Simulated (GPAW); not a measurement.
The system is Ge.

```xyz
4
Lattice="3.9976 0.0000 0.0000 -1.9988 3.4620 0.0000 0.0000 0.0000 6.5994" Properties=species:S:1:pos:R:3 pbc="T T T"
Ge    0.0000    2.3080    6.1843
Ge    1.9988    1.1540    2.8846
Ge    0.0000    2.3080    3.7148
Ge    1.9988    1.1540    0.4151
```

This isn't the form of Ge at room conditions, which is diamond.

| Quantity | Value |
| --- | --- |
| Program | GPAW 26.7.0 |
| Task | relaxation of cell and atoms |
| Functional | PBE |
| Potentials or basis | GPAW PAW data sets (gpaw-data 1.2.1) |
| Cutoff | 600 eV |
| Basis | pw |
| k mesh | 6 × 6 × 3 |
| Occupations | fermi-dirac, width 0.05 eV |
| Spin | no spin polarisation |

At the start: pressure 3.3 GPa; volume 22.83 Å³/atom.

Problem. How do energy, volume and symmetry change on relaxing?

Solution. Over 5 steps the energy falls by 12.1 meV/atom and the volume is 24.00 Å³/atom (+5.1 %); space group P6_3/mmc (No. 194, to 0.05 Å).

Step by step:
```csv
step,energy change (eV),largest force (eV/Å),pressure (GPa),volume (Å³)
1,0.0000,0.0268,3.29,91.33
2,-0.0092,0.0160,2.95,91.79
3,-0.0480,0.0655,0.00,95.99
4,-0.0482,0.0445,0.02,95.97
5,-0.0483,0.0023,0.00,96.00
```

Final structure:
```yaml
crystal:
  lattice:
    - [4.06765, 0.00000, 0.00000]
    - [-2.03382, 3.52269, 0.00000]
    - [0.00000, 0.00000, 6.69984]
  atoms:
    - { symbol: Ge, position: [0.33333, 0.66667, 0.93714] }
    - { symbol: Ge, position: [0.66667, 0.33333, 0.43714] }
    - { symbol: Ge, position: [0.33333, 0.66667, 0.56286] }
    - { symbol: Ge, position: [0.66667, 0.33333, 0.06286] }
```

Caveat: the real-space grid changes only in steps as the cell moves.

Timing: the PBE cell relaxation behind this (4 atoms in its input) took 54 s of wall time on one thread of Arm Neoverse V2. The host was shared with other jobs.
